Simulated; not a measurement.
input.yaml

```yaml
crystal:
  lattice:
    - [3.6834558835, 0.0, 0.0]
    - [-1.8417279417, 3.1899663689, 0.0]
    - [0.0, 0.0, 13.1048271608]
  atoms:
    - { symbol: Sn, position: [0.3333333333, 0.6666666667, 0.59720871] }
    - { symbol: Sn, position: [0.6666666667, 0.3333333333, 0.09720871] }
    - { symbol: S, position: [0.6666666667, 0.3333333333, 0.7633113161] }
    - { symbol: S, position: [0.3333333333, 0.6666666667, 0.2633113161] }
    - { symbol: S, position: [0.0, 0.0, 0.014481974] }
    - { symbol: S, position: [0.0, 0.0, 0.514481974] }
basis:
  ecutwfc: 420
kpoints:
  mp_grid: { grid: [9, 9, 4] }
hamiltonian:
  xc: pbe
scf:
  occupations: { method: gaussian, width: 0.02 }
output:
  forces: true
  stress: true
  eigenvalues: true
```

It can be run as
```bash
dft run input.yaml --threads 1 --pin off --backend cpu --events-out ev --progress --plain --runs-dir out  # memory cap (--max-ram) not shown
```

Method: DFT PBE, scalar-relativistic, plane waves, PAW.

Abridged output:

```
Pseudopotentials: kind: paw
Pseudopotential: Sn, paw, valence charge 14, recommended cutoff 420 eV (normal)
Pseudopotential: S, paw, valence charge 6, recommended cutoff 420 eV (normal)
Functional definition: PBE
Crystal: 6 atoms, lattice volume = 153.983 Å³
Basis set: ecut = 420 eV, 3031 PW (Γ), exchange–correlation on 50×50×180 points (8 copies of the dense FFT grid, shifted against one another)
Bands: 32, of which v1, the nominal top of the filled ones, is band 26 counted from 1 (25 counted from 0)
Symmetry: 12 space group operations
Space group: P63mc (ITA 186), of the structure as read, at distance tolerance 5.4e-5 Å
k-points: 36 of 324 (time reversal used)
Initial density: superposition of atomic densities (neutral atoms: chi_scale 0, normalization atom), corrected by the library's trained network
Initial wavefunctions: pseudopotential atomic-orbital guess
Functional: x = pbe(κ = 0.804, μ = 0.21951497), c = pbe(β = 0.06672455)
SCF iter   1: F=—  HF=-15654.837592 eV  |F-HF|=—  |Δ(HF+E_count)|=         —  Δρ=3.26e-3  dr2=4.37e-2  ethr=1.77e-3  ⟨swp⟩=7.9  Hψ=5635  notcnv=0
SCF iter   2: F=—  HF=-15654.832764 eV  |F-HF|=—  |Δ(HF+E_count)|=   4.83e-3  Δρ=2.40e-3  dr2=1.78e-2  ethr=8.41e-5  ⟨swp⟩=3.8  Hψ=2615  notcnv=0  defer=66
SCF iter   3: F=—  HF=-15654.829270 eV  |F-HF|=—  |Δ(HF+E_count)|=   3.49e-3  Δρ=4.62e-4  dr2=9.79e-4  ethr=3.42e-5  ⟨swp⟩=2.1  Hψ=1709  notcnv=0  defer=66
SCF iter   4: F=—  HF=-15654.829180 eV  |F-HF|=—  |Δ(HF+E_count)|=   8.97e-5  Δρ=2.90e-4  dr2=1.43e-4  ethr=1.88e-6  ⟨swp⟩=2.0  Hψ=2017  notcnv=0  defer=66
SCF iter   5: F=—  HF=-15654.829138 eV  |F-HF|=—  |Δ(HF+E_count)|=   4.21e-5  Δρ=8.52e-5  dr2=1.48e-5  ethr=2.75e-7  ⟨swp⟩=2.0  Hψ=1955  notcnv=0  defer=66
SCF iter   6: F=—  HF=-15654.829088 eV  |F-HF|=—  |Δ(HF+E_count)|=   4.95e-5  Δρ=2.50e-5  dr2=2.71e-6  ethr=2.85e-8  ⟨swp⟩=2.0  Hψ=2021  notcnv=0  defer=66
SCF iter   7: F=—  HF=-15654.829088 eV  |F-HF|=—  |Δ(HF+E_count)|=   4.64e-7  Δρ=9.40e-6  dr2=2.79e-7  ethr=5.21e-9  ⟨swp⟩=2.0  Hψ=1962  notcnv=0  defer=66
SCF iter   8: F=-15654.829088 eV  HF=-15654.829088 eV  |F-HF|=2.61e-8  |Δ(HF+E_count)|=   2.92e-8  Δρ=3.33e-6  dr2=3.52e-8  ethr=1.92e-10  ⟨swp⟩=9.4  Hψ=4951  notcnv=0
SCF 1 converged in 8 iterations: F = -15654.829088 eV  dr2 = 3.52e-8
SCF converged after 8 iterations
Free energy (F): -15654.829088 eV
Harris-Foulkes:  -15654.829088 eV  (|F-HF|=2.61e-8)
Internal energy: -15654.827901 eV  (E = F + TS)
E sigma→0 (E₀):  -15654.828495 eV
Entropy (-TS):   -0.001187 eV (-0.198 meV/atom)
Fermi energy:    6.221443 eV
--- Per-component energies (eV) ---
  E_band       = -321.478635
  E_kinetic    = 798.065421
  E_local      = -3637.200057  (includes V_loc(G=0)·N_el)
  E_nonlocal   = 53.163841
  E_hartree    = 1871.044472
  E_xc         = -1148.406880
  E_vxc        = -535.497295  (∫ρ·V_xc dr)
  E_paw        = -10681.478951  (= ΣΔE_a)
  E_vpaw       = -742.109584  (= ΣTr[D̂ρ^β])
  E_aug_tail   = 0.000006  (compensation charges beyond the density's cutoff)
  E_ewald      = -2910.015753
  E_smearing   = -0.001187  (= −TS)
--- Forces (eV/Å), atoms counted from 1 ---
  atom   1  Sn     0.00000000     0.00000000     5.97710872
  atom   2  Sn     0.00000000     0.00000000     5.97710872
  atom   3  S      0.00000000     0.00000000    -2.62969923
  atom   4  S      0.00000000     0.00000000    -2.62969923
  atom   5  S      0.00000000     0.00000000    -3.34740580
  atom   6  S      0.00000000     0.00000000    -3.34740580
--- Stress (GPa, compression-positive) ---
        8.367592       0.000000       0.000000
        0.000000       8.367592       0.000000
        0.000000       0.000000      -4.761259
  P = ⅓ Tr σ = 3.9913 GPa (39.913 kbar)
--- Band table (eV; the first three rows and the last of 36) ---
  k-point 0: bands = ["-16.3496", "-16.3496", "-16.3496", "-16.3496", "-16.2501", "-16.2501", "-16.2164", "-16.2164", "-16.2164", "-16.2164", "-9.7535", "-9.7400", "-5.5747", "-5.4699", "-0.6124", "-0.1212", "2.6404", "2.6404", "2.6407", "2.6407", "3.3805", "4.6386", "5.6906", "6.3719", "6.4569", "6.4569", "6.4652", "6.4652", "8.7115", "9.1821", "9.4422", "9.4422"]
  k-point 1: bands = ["-16.3496", "-16.3496", "-16.3496", "-16.3496", "-16.2501", "-16.2501", "-16.2164", "-16.2164", "-16.2164", "-16.2164", "-9.7516", "-9.7420", "-5.5598", "-5.4857", "-0.5480", "-0.2025", "2.6405", "2.6405", "2.6408", "2.6408", "3.5339", "4.3842", "5.8700", "6.3140", "6.4581", "6.4581", "6.4640", "6.4640", "8.7761", "9.1089", "9.4458", "9.4458"]
  k-point 2: bands = ["-16.3496", "-16.3496", "-16.3496", "-16.3496", "-16.2501", "-16.2501", "-16.2164", "-16.2164", "-16.2164", "-16.2164", "-9.7468", "-9.7468", "-5.5232", "-5.5232", "-0.3835", "-0.3835", "2.6406", "2.6406", "2.6406", "2.6406", "3.9224", "3.9224", "6.1386", "6.1386", "6.4610", "6.4610", "6.4610", "6.4610", "8.9382", "8.9382", "9.4545", "9.4545"]
  k-point 35: bands = ["-16.4197", "-16.4197", "-16.3061", "-16.3061", "-16.2355", "-16.2355", "-16.2256", "-16.2256", "-16.1827", "-16.1827", "-7.8293", "-7.8293", "-4.6863", "-4.6863", "-2.9971", "-2.9971", "-0.3884", "-0.3884", "1.9558", "1.9558", "3.0444", "3.0444", "4.6061", "4.6061", "4.7767", "4.7767", "6.6987", "6.6987", "9.6829", "9.6829", "10.9822", "10.9822"]
```

The calculation finished and met its thresholds.

The cell holds layers, and where no dispersion correction was added their binding is poorly described. The smearing is narrow for a metal on this mesh.

The PBE single point behind this (6 atoms in its input) took 32 s of wall time on one thread (processor not recorded). The program was a development build.
